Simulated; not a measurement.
# ZnCdSe2: substituted relatives, part 2 of 2

The structure type of ZnCdSe2 is kept and its elements are changed: Se → S. Wanted are volume, gap and formation energy of each.

DFT r2SCAN, scalar-relativistic, plane waves, PAW.

## 8. The relaxation (ZnCdS2)

Input file input.yaml:

```yaml
crystal:
  lattice:
    - [3.9883299768, 0.0, 0.0]
    - [-1.9941649884, 3.4539950786, 0.0]
    - [0.0, 0.0, 6.6099629056]
  atoms:
    - { symbol: Zn, position: [0.0, 0.0, 0.0005624579] }
    - { symbol: Cd, position: [0.6666666667, 0.3333333333, 0.4935992162] }
    - { symbol: S, position: [0.6666666667, 0.3333333333, 0.1092120678] }
    - { symbol: S, position: [0.0, 0.0, 0.6446262582] }
basis:
  ecutwfc: 500
kpoints:
  mp_grid: { grid: [9, 9, 4] }
hamiltonian:
  xc: r2scan
scf:
  occupations: { method: gaussian, width: 0.02 }
output:
  forces: true
  stress: true
  eigenvalues: true
relax:
  adjacent_minimum: "off"
  f_tol: 0.01
  max_steps: 60
  cell: { stress_tol: 0.1 }
```

Launch:

```console
> dft run input.yaml --threads 1 --pin off --max-ram 2560MiB --backend cpu --events-out ev --progress --plain --runs-dir out
```

Log:

```text
Warning: RAYON_NUM_THREADS=1 ignored (pool sized by the plan → 1); use --threads N
Engine: dft, x86_64-unknown-linux-gnu
Pseudopotentials: kind: paw
Pseudopotential: Zn, paw, valence charge 12, recommended cutoff 500 eV (meta_gga), Zn.paw
Pseudopotential: Cd, paw, valence charge 20, recommended cutoff 500 eV (meta_gga), Cd.paw
Pseudopotential: S, paw, valence charge 6, recommended cutoff 500 eV (meta_gga), S.paw
Functional definition: r2SCAN
  parameter k0 = 0.174
  parameter k1 = 0.065
  parameter a1 = 4.9479
  exchange = r2scan_x(k0 = k0, k1 = k1, a1 = a1)
  correlation = r2scan_c
Crystal: 4 atoms, lattice volume = 91.057 Å³
Basis set: ecut = 500 eV, 2311 PW (Γ), exchange–correlation on 120×120×200 points (64 copies of the dense FFT grid, shifted against one another)
Bands: 27, of which v1, the nominal top of the filled ones, is band 22 counted from 1 (21 counted from 0)
Symmetry: 6 space group operations
Space group: P3m1 (ITA 156), of the structure as read, at distance tolerance 4.5e-5 Å
k-points: 43 of 324 (time reversal used)
Non-local potential: Zn, projectors of the file, l = 0: 2, l = 1: 2, l = 2: 3, l = 3: 1
Non-local potential: Cd, projectors of the file, l = 0: 3, l = 1: 2, l = 2: 2, l = 3: 1
Non-local potential: S, projectors of the file, l = 0: 2, l = 1: 2, l = 2: 2
PAW form: soft (Blöchl's): semilocal exchange-correlation on the pseudo side does not see the compensation charge
PAW frozen core: Zn, regenerated for the run's functional (the file was generated under x = pbe(κ = 0.804, μ = 0.2195149727645171), c = pbe(β = 0.06672455060314922))
PAW frozen core: Cd, regenerated for the run's functional (the file was generated under x = pbe(κ = 0.804, μ = 0.2195149727645171), c = pbe(β = 0.06672455060314922))
PAW frozen core: S, regenerated for the run's functional (the file was generated under x = pbe(κ = 0.804, μ = 0.2195149727645171), c = pbe(β = 0.06672455060314922))
PAW one-centre angular grid: Zn, 590 points (default); XC on 261 of its mesh's 2673 points in the sphere
PAW one-centre angular grid: Cd, 590 points (default); XC on 160 Gauss nodes
PAW one-centre angular grid: S, 302 points (default); XC on 160 Gauss nodes
Initial density: superposition of atomic densities (neutral atoms: chi_scale 0, normalization atom), corrected by the library's trained network
Initial wavefunctions: pseudopotential atomic-orbital guess
Functional: x = r2scan, c = r2scan; τ floored in thin density (d = 2e-4 eV/Å³)
SCF iter   1: F=—  HF=-13408.908682 eV  |F-HF|=—  |Δ(HF+E_count)|=         —  Δρ=1.13e-2  dr2=5.75e-2  dr2_τ=2.17e-2  ethr=1.77e-3  ⟨swp⟩=6.3  Hψ=5247  notcnv=0
preconditioner: auto → Resta (q_TF=auto, 2.417 Å⁻¹)  ε∞=4.9  [insulator: Δε(μ)=1.789 eV  Ē_g=11.768 eV  σ=0.020 eV  W_gap=1.00  n_scr=22 (ndim 8)  ℏωp=23.3 eV  f_vac=0.083  D(μ)=0.00/eV (n_scr^D=0)  ε∞_Penn≈4.9]
SCF iter   2: F=—  HF=-13408.916954 eV  |F-HF|=—  |Δ(HF+E_count)|=   8.27e-3  Δρ=3.00e-3  dr2=4.31e-3  dr2_τ=7.00e-4  ethr=1.31e-4  ⟨swp⟩=2.0  Hψ=2152  notcnv=0  defer=43
SCF iter   3: F=—  HF=-13408.915985 eV  |F-HF|=—  |Δ(HF+E_count)|=   9.69e-4  Δρ=2.76e-3  dr2=3.39e-3  dr2_τ=1.83e-4  ethr=9.79e-6  ⟨swp⟩=2.0  Hψ=1786  notcnv=0  defer=43
SCF iter   4: F=—  HF=-13408.916182 eV  |F-HF|=—  |Δ(HF+E_count)|=   1.97e-4  Δρ=1.10e-3  dr2=6.30e-4  dr2_τ=3.18e-5  ethr=7.71e-6  ⟨swp⟩=1.4  Hψ=1141  notcnv=0  defer=43
SCF iter   5: F=—  HF=-13408.916262 eV  |F-HF|=—  |Δ(HF+E_count)|=   7.98e-5  Δρ=2.61e-4  dr2=4.80e-5  dr2_τ=3.25e-6  ethr=1.43e-6  ⟨swp⟩=2.0  Hψ=2066  notcnv=0  defer=43
SCF iter   6: F=—  HF=-13408.916276 eV  |F-HF|=—  |Δ(HF+E_count)|=   1.40e-5  Δρ=5.97e-5  dr2=3.48e-6  dr2_τ=6.59e-8  ethr=1.09e-7  ⟨swp⟩=2.6  Hψ=1779  notcnv=0  defer=43
SCF iter   7: F=—  HF=-13408.916276 eV  |F-HF|=—  |Δ(HF+E_count)|=   7.24e-7  Δρ=1.38e-5  dr2=2.29e-7  dr2_τ=6.84e-9  ethr=7.90e-9  ⟨swp⟩=2.0  Hψ=1806  notcnv=0  defer=43
SCF iter   8: F=-13408.916276 eV  HF=-13408.916276 eV  |F-HF|=4.61e-9  |Δ(HF+E_count)|=   7.62e-8  Δρ=3.47e-6  dr2=1.44e-8  dr2_τ=5.60e-10  ethr=2.27e-10  ⟨swp⟩=8.7  Hψ=5431  notcnv=0
SCF 1 converged in 8 iterations: F = -13408.916276 eV  dr2 = 1.44e-8
relax step   1: F+E_penalty+E_count = -13408.91627644 eV  Δ(F+E_penalty+E_count) = +0.000e0 eV  max|allowed force component| = 1.203e-1 eV/Å  Δτ_max = 0.0000 Å  P = -1.082 GPa  Ω = 91.057 Å³  (8 SCF iters, dr2 threshold 1.00e-7 eV, accepted)
Crystal: 4 atoms, lattice volume = 89.893 Å³
Basis set: ecut = 500 eV, 2285 PW (Γ), exchange–correlation on 120×120×200 points (64 copies of the dense FFT grid, shifted against one another)
Initial density: handed on by an earlier stage of this run
Initial wavefunctions: those handed on with the density
iter 1 solved again at ethr=6.47e-7 eV; its pass at ethr=3.10e-3 eV (dr2=2.85e-4 eV) is discarded
SCF iter   1: F=—  HF=-13408.915592 eV  |F-HF|=—  |Δ(HF+E_count)|=         —  Δρ=6.40e-4  dr2=2.70e-4  dr2_τ=4.91e-3  ethr=6.47e-7  ⟨swp⟩=2.0  Hψ=6000  notcnv=0
preconditioner: auto → Resta (q_TF=auto, 2.422 Å⁻¹)  ε∞=5.0  [insulator: Δε(μ)=1.865 eV  Ē_g=11.710 eV  σ=0.020 eV  W_gap=1.00  n_scr=22 (ndim 8)  ℏωp=23.5 eV  f_vac=0.075  D(μ)=0.00/eV (n_scr^D=0)  ε∞_Penn≈5.0]
SCF iter   2: F=—  HF=-13408.922331 eV  |F-HF|=—  |Δ(HF+E_count)|=   6.74e-3  Δρ=3.65e-4  dr2=1.75e-4  dr2_τ=6.48e-6  ethr=6.14e-7  ⟨swp⟩=2.3  Hψ=2335  notcnv=0
SCF iter   3: F=—  HF=-13408.922302 eV  |F-HF|=—  |Δ(HF+E_count)|=   2.83e-5  Δρ=1.94e-4  dr2=4.95e-5  dr2_τ=9.81e-7  ethr=3.98e-7  ⟨swp⟩=2.1  Hψ=1920  notcnv=0
SCF iter   4: F=—  HF=-13408.922301 eV  |F-HF|=—  |Δ(HF+E_count)|=   1.17e-6  Δρ=6.74e-5  dr2=4.93e-6  dr2_τ=2.69e-7  ethr=1.12e-7  ⟨swp⟩=2.0  Hψ=1934  notcnv=0
SCF iter   5: F=—  HF=-13408.922301 eV  |F-HF|=—  |Δ(HF+E_count)|=   1.63e-7  Δρ=5.33e-5  dr2=1.78e-6  dr2_τ=2.62e-8  ethr=1.12e-8  ⟨swp⟩=2.0  Hψ=1616  notcnv=0
SCF iter   6: F=—  HF=-13408.922301 eV  |F-HF|=—  |Δ(HF+E_count)|=   2.50e-7  Δρ=2.62e-5  dr2=6.15e-7  dr2_τ=9.42e-9  ethr=4.05e-9  ⟨swp⟩=2.0  Hψ=1450  notcnv=0
SCF iter   7: F=-13408.922301 eV  HF=-13408.922301 eV  |F-HF|=1.31e-8  |Δ(HF+E_count)|=   2.22e-8  Δρ=1.15e-5  dr2=1.18e-7  dr2_τ=3.01e-9  ethr=9.09e-10  ⟨swp⟩=4.1  Hψ=4088  notcnv=0
SCF 2 converged in 7 iterations: F = -13408.922301 eV  dr2 = 1.18e-7
relax step   2: F+E_penalty+E_count = -13408.92230076 eV  Δ(F+E_penalty+E_count) = -6.024e-3 eV  max|allowed force component| = 7.379e-2 eV/Å  Δτ_max = 0.0057 Å  P = -0.253 GPa  Ω = 89.893 Å³  energy of the carried Pulay correction = +3.072e-4 eV  (7 SCF iters, dr2 threshold 4.00e-7 eV, accepted)
Crystal: 4 atoms, lattice volume = 89.524 Å³
Basis set: ecut = 500 eV, 2249 PW (Γ), exchange–correlation on 120×120×200 points (64 copies of the dense FFT grid, shifted against one another)
iter 1 solved again at ethr=2.17e-7 eV; its pass at ethr=3.10e-3 eV (dr2=9.54e-5 eV) is discarded
SCF iter   1: F=—  HF=-13408.922064 eV  |F-HF|=—  |Δ(HF+E_count)|=         —  Δρ=3.60e-4  dr2=6.94e-5  dr2_τ=1.06e-3  ethr=2.17e-7  ⟨swp⟩=2.5  Hψ=5898  notcnv=0
preconditioner: auto → Resta (q_TF=auto, 2.424 Å⁻¹)  ε∞=5.0  [insulator: Δε(μ)=1.881 eV  Ē_g=11.723 eV  σ=0.020 eV  W_gap=1.00  n_scr=22 (ndim 8)  ℏωp=23.5 eV  f_vac=0.075  D(μ)=0.00/eV (n_scr^D=0)  ε∞_Penn≈5.0]
SCF iter   2: F=—  HF=-13408.922995 eV  |F-HF|=—  |Δ(HF+E_count)|=   9.31e-4  Δρ=1.82e-4  dr2=2.84e-5  dr2_τ=1.23e-6  ethr=1.58e-7  ⟨swp⟩=2.2  Hψ=2308  notcnv=0
SCF iter   3: F=—  HF=-13408.922994 eV  |F-HF|=—  |Δ(HF+E_count)|=   1.81e-6  Δρ=9.13e-5  dr2=6.84e-6  dr2_τ=2.56e-7  ethr=6.45e-8  ⟨swp⟩=2.1  Hψ=1945  notcnv=0
SCF iter   4: F=—  HF=-13408.922995 eV  |F-HF|=—  |Δ(HF+E_count)|=   1.25e-6  Δρ=3.83e-5  dr2=1.45e-6  dr2_τ=3.17e-8  ethr=1.56e-8  ⟨swp⟩=2.0  Hψ=1610  notcnv=0
SCF iter   5: F=-13408.922995 eV  HF=-13408.922995 eV  |F-HF|=1.26e-7  |Δ(HF+E_count)|=   2.45e-8  Δρ=1.94e-5  dr2=2.24e-7  dr2_τ=3.72e-9  ethr=7.73e-10  ⟨swp⟩=3.0  Hψ=5007  notcnv=0
SCF 3 converged in 5 iterations: F = -13408.922995 eV  dr2 = 2.24e-7
relax step   3: F+E_penalty+E_count = -13408.92299461 eV  Δ(F+E_penalty+E_count) = -6.938e-4 eV  max|allowed force component| = 1.770e-2 eV/Å  Δτ_max = 0.0066 Å  P = +0.002 GPa  Ω = 89.524 Å³  energy of the carried Pulay correction = +4.054e-4 eV  (5 SCF iters, dr2 threshold 3.40e-7 eV, accepted)
Crystal: 4 atoms, lattice volume = 89.512 Å³
iter 1 solved again at ethr=1.35e-8 eV; its pass at ethr=3.10e-3 eV (dr2=5.94e-6 eV) is discarded
SCF iter   1: F=—  HF=-13408.922958 eV  |F-HF|=—  |Δ(HF+E_count)|=         —  Δρ=1.06e-4  dr2=6.51e-6  dr2_τ=1.25e-4  ethr=1.35e-8  ⟨swp⟩=2.2  Hψ=5680  notcnv=0
preconditioner: auto → Resta (q_TF=auto, 2.424 Å⁻¹)  ε∞=5.0  [insulator: Δε(μ)=1.884 eV  Ē_g=11.722 eV  σ=0.020 eV  W_gap=1.00  n_scr=22 (ndim 8)  ℏωp=23.5 eV  f_vac=0.076  D(μ)=0.00/eV (n_scr^D=0)  ε∞_Penn≈5.0]
SCF iter   2: F=—  HF=-13408.923024 eV  |F-HF|=—  |Δ(HF+E_count)|=   6.56e-5  Δρ=4.54e-5  dr2=1.09e-6  dr2_τ=1.17e-7  ethr=1.35e-8  ⟨swp⟩=2.0  Hψ=2109  notcnv=0
SCF iter   3: F=—  HF=-13408.923024 eV  |F-HF|=—  |Δ(HF+E_count)|=   1.39e-7  Δρ=2.09e-5  dr2=2.96e-7  dr2_τ=1.57e-8  ethr=2.47e-9  ⟨swp⟩=2.4  Hψ=2109  notcnv=0
SCF iter   4: F=—  HF=-13408.923024 eV  |F-HF|=—  |Δ(HF+E_count)|=   1.47e-7  Δρ=9.82e-6  dr2=6.84e-8  dr2_τ=1.28e-9  ethr=6.72e-10  ⟨swp⟩=2.0  Hψ=1625  notcnv=0
SCF iter   5: F=-13408.923024 eV  HF=-13408.923024 eV  |F-HF|=1.89e-9  |Δ(HF+E_count)|=   2.34e-8  Δρ=3.46e-6  dr2=1.12e-8  dr2_τ=3.89e-10  ethr=4.45e-11  ⟨swp⟩=5.0  Hψ=4385  notcnv=0
SCF 4 converged in 5 iterations: F = -13408.923024 eV  dr2 = 1.12e-8
relax step   4: F+E_penalty+E_count = -13408.92302427 eV  Δ(F+E_penalty+E_count) = -2.966e-5 eV  max|allowed force component| = 5.940e-3 eV/Å  Δτ_max = 0.0013 Å  P = +0.010 GPa  Ω = 89.512 Å³  energy of the carried Pulay correction = +4.087e-4 eV  (5 SCF iters, dr2 threshold 1.96e-8 eV, accepted)
Basis set: ecut = 500 eV, 2249 PW (Γ), exchange–correlation on 120×120×192 points (64 copies of the dense FFT grid, shifted against one another)
Initial wavefunctions: pseudopotential atomic-orbital guess (no wavefunctions were taken with the density)
iter 1 solved again at ethr=1.25e-7 eV; its pass at ethr=3.10e-3 eV (dr2=5.48e-5 eV) is discarded
SCF iter   1: F=—  HF=-13408.922619 eV  |F-HF|=—  |Δ(HF+E_count)|=         —  Δρ=2.66e-5  dr2=1.19e-7  dr2_τ=6.94e-7  ethr=1.25e-7  ⟨swp⟩=3.0  Hψ=8560  notcnv=0
preconditioner: auto → Resta (q_TF=auto, 2.424 Å⁻¹)  ε∞=5.0  [insulator: Δε(μ)=1.884 eV  Ē_g=11.722 eV  σ=0.020 eV  W_gap=1.00  n_scr=22 (ndim 8)  ℏωp=23.5 eV  f_vac=0.075  D(μ)=0.00/eV (n_scr^D=0)  ε∞_Penn≈5.0]
SCF iter   2: F=—  HF=-13408.922621 eV  |F-HF|=—  |Δ(HF+E_count)|=   1.30e-6  Δρ=1.80e-5  dr2=9.65e-8  dr2_τ=2.05e-8  ethr=2.71e-10  ⟨swp⟩=2.0  Hψ=2115  notcnv=0
SCF iter   3: F=—  HF=-13408.922621 eV  |F-HF|=—  |Δ(HF+E_count)|=   6.22e-8  Δρ=5.67e-6  dr2=1.30e-8  dr2_τ=1.44e-9  ethr=2.19e-10  ⟨swp⟩=2.0  Hψ=1610  notcnv=0
SCF iter   4: F=—  HF=-13408.922621 eV  |F-HF|=—  |Δ(HF+E_count)|=   1.70e-8  Δρ=7.45e-7  dr2=4.74e-10  dr2_τ=3.80e-11  ethr=2.95e-11  ⟨swp⟩=2.0  Hψ=1667  notcnv=0
SCF iter   5: F=-13408.922621 eV  HF=-13408.922621 eV  |F-HF|=1.09e-10  |Δ(HF+E_count)|=  7.46e-10  Δρ=3.91e-7  dr2=1.31e-10  dr2_τ=6.61e-12  ethr=1.00e-12  ⟨swp⟩=4.8  Hψ=4316  notcnv=0
SCF 5 converged in 5 iterations: F = -13408.922621 eV  dr2 = 1.31e-10
relax step   5: F+E_penalty+E_count = -13408.92262074 eV  Δ(F+E_penalty+E_count) = +4.035e-4 eV  max|allowed force component| = 6.020e-3 eV/Å  Δτ_max = 0.0000 Å  P = +0.006 GPa  Ω = 89.512 Å³  stress off target by 1.23e-2 GPa  SCF on the basis re-selected at this cell (its energy is not comparable with the rows above)  (5 SCF iters)
basis re-selected at this cell: Δ(F+E_penalty+E_count) = +4.035e-4 eV, ΔP = -0.004 GPa vs the last step (what re-selecting the basis moved, of the pressure what is left beyond the Pulay correction that the steps carried, after the strain that the cell walked since its last selection, with what the two solves' SCF thresholds leave and, on support functions, any second-order correction that the steps lacked; it is no measure of the basis error at this ecutwfc). The dense FFT grid was sized anew with the basis: this SCF ran on 30×30×48 points, the steps before it on 30×30×50, so part of this shift can come from that change (see relax.cell in the input reference). This SCF's stress stands 1.23e-2 GPa from its target on what of the cell is left free (relax.cell.stress_tol is 1.00e-1 GPa) and its largest allowed force component is 6.02e-3 eV/Å (relax.f_tol is 1.00e-2 eV/Å): within both
SCF converged after 5 iterations
Free energy (F): -13408.922621 eV
Harris-Foulkes:  -13408.922621 eV  (|F-HF|=1.09e-10)
Internal energy: -13408.922621 eV  (E = F + TS)
E sigma→0 (E₀):  -13408.922621 eV
Fermi energy:    7.117114 eV
--- Per-component energies (eV) ---
  E_band       = -540.030115
  E_kinetic    = 849.142499
  E_local      = -6165.200720  (includes V_loc(G=0)·N_el)
  E_nonlocal   = 710.328471
  E_hartree    = 2754.274276
  E_xc         = -475.430166
  E_vxc        = -487.988953  (∫ρ·V_xc dr)
  E_paw        = -7176.494037  (= ΣΔE_a)
  E_vpaw       = -983.875087  (= ΣTr[D̂ρ^β])
  E_aug_tail   = -0.000049  (compensation charges beyond the density's cutoff)
  E_vtau       = 29.015235  (kinetic-family band-sum trace: ∫τ·v_τ [+ j·A + Jᵃ·Aᵃ] dr)
  E_ewald      = -3904.575971
  E_core_change = -0.966923  (= ΣΔE_core)
  E_smearing   = -0.000000  (= −TS)
  E_closure    = -0.000000  (closes the sum)
  Σ components = -13408.922621   (vs F -13408.922621, Δ=0.00e0)
--- Forces (eV/Å), atoms counted from 1 ---
  atom   1  Zn    -0.00000000    -0.00000000    -0.00602104
  atom   2  Cd    -0.00000000     0.00000000    -0.00412081
  atom   3  S      0.00000000     0.00000000     0.00518202
  atom   4  S      0.00000000    -0.00000000     0.00495674
  max |Σ_I F_I| component: 3.09e-6 eV/Å
--- Stress (GPa, compression-positive) ---
        0.012303       0.000000       0.000000
        0.000000       0.012303       0.000000
       -0.000000       0.000000      -0.005855
  P = ⅓ Tr σ = 0.0063 GPa (0.063 kbar)
--- Band table (eV; the first three rows and the last of 43) ---
  k-point 0: bands = ["-97.9847", "-58.1514", "-58.1514", "-58.1408", "-7.1371", "-6.4100", "-1.8506", "-1.8506", "-1.6057", "-1.4135", "-1.4135", "-0.2633", "-0.2633", "0.0691", "0.1166", "0.1166", "1.1552", "5.1769", "5.1769", "5.9267", "6.1751", "6.1751", "8.0590", "9.6254", "12.8993", "12.8993", "13.0263"]
  k-point 1: bands = ["-97.9848", "-58.1514", "-58.1514", "-58.1408", "-7.0608", "-6.4974", "-1.8509", "-1.8509", "-1.6901", "-1.4149", "-1.4149", "-0.2628", "-0.2628", "-0.1433", "0.1164", "0.1164", "1.8966", "4.9250", "5.2667", "5.2667", "6.0682", "6.0682", "8.8823", "9.7547", "12.5343", "12.9547", "12.9547"]
  k-point 2: bands = ["-97.9848", "-58.1514", "-58.1514", "-58.1408", "-6.9475", "-6.6218", "-1.8511", "-1.8511", "-1.7690", "-1.4162", "-1.4162", "-0.2622", "-0.2622", "-0.2552", "0.1161", "0.1161", "3.2486", "3.4239", "5.3894", "5.3894", "5.9286", "5.9286", "9.4118", "10.0738", "12.0863", "13.0507", "13.0507"]
  k-point 42: bands = ["-97.9847", "-58.1522", "-58.1521", "-58.1407", "-6.2940", "-6.2823", "-1.7369", "-1.5157", "-1.5074", "-1.4292", "-1.0523", "-0.1286", "0.0024", "0.0467", "0.0979", "0.3590", "1.4363", "2.0343", "3.0853", "3.6720", "4.7244", "4.8763", "10.8051", "11.0226", "12.1897", "12.9149", "13.0282"]
--- Relaxed structure (4 steps of the walk, 4 accepted, 1 SCFs on fresh bases) ---
  F+E_penalty+E_count = -13408.92262074 eV   max|allowed force component| = 6.020e-3 eV/Å   (the final SCF, on the basis selected at the relaxed cell)
  cell:  # Å, volume = 89.5116 Å³
    - [3.9645580258485302, 0.0, 0.0]
    - [-1.9822790129242651, 3.4334079651623104, 7.393128667649353e-35]
    - [0.0, 1.4148342756010077e-34, 6.5759610171181455]
  atoms:
    - { symbol: Zn, position: [-2.7755575615628914e-17, 0.0, 0.00022112077258014973] }
    - { symbol: Cd, position: [0.6666666666666666, 0.3333333333333333, 0.4933284181870562] }
    - { symbol: S, position: [0.6666666666666666, 0.3333333333333333, 0.10801864277079266] }
    - { symbol: S, position: [-2.7755575615628914e-17, 5.345529420184391e-51, 0.6464318183695709] }
```

Run time: 90 s. Hardware: 1 thread of Intel Xeon Platinum 8375C at 2.90GHz (Ice Lake), shared host; peak memory 0.64 GiB.

Relaxation path:

```csv
step,E - E(step 1) (eV/cell),largest force component (eV/Å),pressure (GPa),volume (Å³)
1,0.0000,0.1203,-1.08,91.06
2,-0.0060,0.0738,-0.25,89.89
3,-0.0067,0.0177,0.00,89.52
4,-0.0067,0.0059,0.01,89.51
5,-0.0063,0.0060,0.01,89.51
```

Step 1 is the start. Step 5 repeats the geometry before it on a plane-wave basis chosen anew for that cell, so its energy need not be comparable with the rows above.

|  | before | after | change |
| --- | --- | --- | --- |
| a (Å) | 3.988 | 3.965 | -0.6 % |
| b (Å) | 3.988 | 3.965 | -0.6 % |
| c (Å) | 6.610 | 6.576 | -0.5 % |
| volume (Å³/atom) | 22.76 | 22.38 | -1.7 % |
| shortest distance (Å) | 2.353 | 2.327 | -1.1 % |
| space group (0.01 Å) | P3m1 | P3m1 | same |

The run keeps the 6 symmetry operations of the start, so it could not have lowered the symmetry.

## 9. The gap over the whole zone (ZnCdS2)

Input file input.yaml:

```yaml
crystal:
  lattice:
    - [3.9645580258, 0.0, 0.0]
    - [-1.9822790129, 3.4334079652, 0.0]
    - [0.0, 0.0, 6.5759610171]
  atoms:
    - { symbol: Zn, position: [0.0, 0.0, 0.0002211208] }
    - { symbol: Cd, position: [0.6666666667, 0.3333333333, 0.4933284182] }
    - { symbol: S, position: [0.6666666667, 0.3333333333, 0.1080186428] }
    - { symbol: S, position: [0.0, 0.0, 0.6464318184] }
basis:
  ecutwfc: 500
kpoints:
  mp_grid: { grid: [9, 9, 4] }
  band_path: { path: [VBM, CBM], npoints: 2 }
hamiltonian:
  xc: r2scan
scf:
  occupations: { method: gaussian, width: 0.02 }
output:
  forces: true
  stress: true
  eigenvalues: true
checkpoint:
  read: start.run
  write: ck
  compress: false
  write_wavefunctions: false
  write_every: 100000
```

Launch:

```console
> dft run input.yaml --threads 1 --pin off --max-ram 2560MiB --backend cpu --events-out ev --progress --plain --runs-dir out
```

Log, cut to the lines that bear on the results:

```text
[...]
SCF converged after 2 iterations
Free energy (F): -13408.922621 eV
[...]
E sigma→0 (E₀):  -13408.922621 eV
Fermi energy:    7.117118 eV
[...]
--- Forces (eV/Å), atoms counted from 1 ---
  atom   1  Zn     0.00000000    -0.00000000    -0.00602167
  atom   2  Cd    -0.00000000     0.00000000    -0.00412329
  atom   3  S     -0.00000000     0.00000000     0.00518246
  atom   4  S      0.00000000    -0.00000000     0.00495690
[...]
--- Stress (GPa, compression-positive) ---
        0.012291      -0.000000       0.000000
       -0.000000       0.012291       0.000000
        0.000000       0.000000      -0.005866
  P = ⅓ Tr σ = 0.0062 GPa (0.062 kbar)
--- Band table (eV; the first three rows and the last of 43) ---
  k-point 0: bands = ["-97.9847", "-58.1514", "-58.1514", "-58.1408", "-7.1371", "-6.4100", "-1.8506", "-1.8506", "-1.6057", "-1.4135", "-1.4135", "-0.2633", "-0.2633", "0.0692", "0.1167", "0.1167", "1.1552", "5.1769", "5.1769", "5.9267", "6.1751", "6.1751", "8.0590", "9.6254", "12.8993", [...]
[...]
```

Wall time 29 s (1 thread of Intel Xeon Platinum 8375C at 2.90GHz (Ice Lake), shared host); peak memory 0.6 GiB.

The edges found: valence top at (0.000, 0.000, 0.000), conduction bottom at (0.000, 0.000, 0.000), gap 1.884 eV.

## 10. Side by side

```csv
swap,formula,volume (Å³/atom),a (Å),b (Å),c (Å),gap (eV),space group,ΔH_f (eV/atom)
none,ZnCdSe2,25.71,4.154,4.154,6.884,1.24 d,P3m1 (156),-0.778
Se → S,ZnCdS2,22.38,3.965,3.965,6.576,1.88 d,P3m1 (156),-0.860
```

Lengths are those of the computed cell. Gaps are Kohn-Sham gaps over the whole zone (d direct, i indirect). ΔH_f is taken against the elements in their standard states, computed with the same functional; temperature and zero-point motion are left out.

## 11. Outcome

The summary covers parts 1 to 2. Changes of volume or cell count from the first structure of part 1.

| quantity | value |
| --- | --- |
| relaxed cell | a = 4.154 Å, b = 4.154 Å, c = 6.884 Å, α = 90.00°, β = 90.00°, γ = 120.00° |
| space group (0.01 Å) | P3m1 (No. 156) |
| volume | 25.71 Å³/atom |
| formation energy (elements from runs with the same settings, not shown) | -0.78 eV/atom |
| Se → S (ZnCdS2) | 22.38 Å³/atom, gap 1.88 eV, ΔH_f -0.86 eV/atom |
| step 4, run with occupations.method methfessel_paxton, occupations.width 0.025 (against step 3) | 0.0 meV/atom |

In words: Relaxation lowered the volume by 3.9 %. Se → S changes the volume per atom by -13.0 %. Both keep a gap; it moves in ZnCdS2, from 1.24 to 1.88 eV. ZnCdS2 has the lowest formation energy in this structure (-0.86 eV/atom). A negative value alone does not show stability: other structures and competing compounds were not computed.
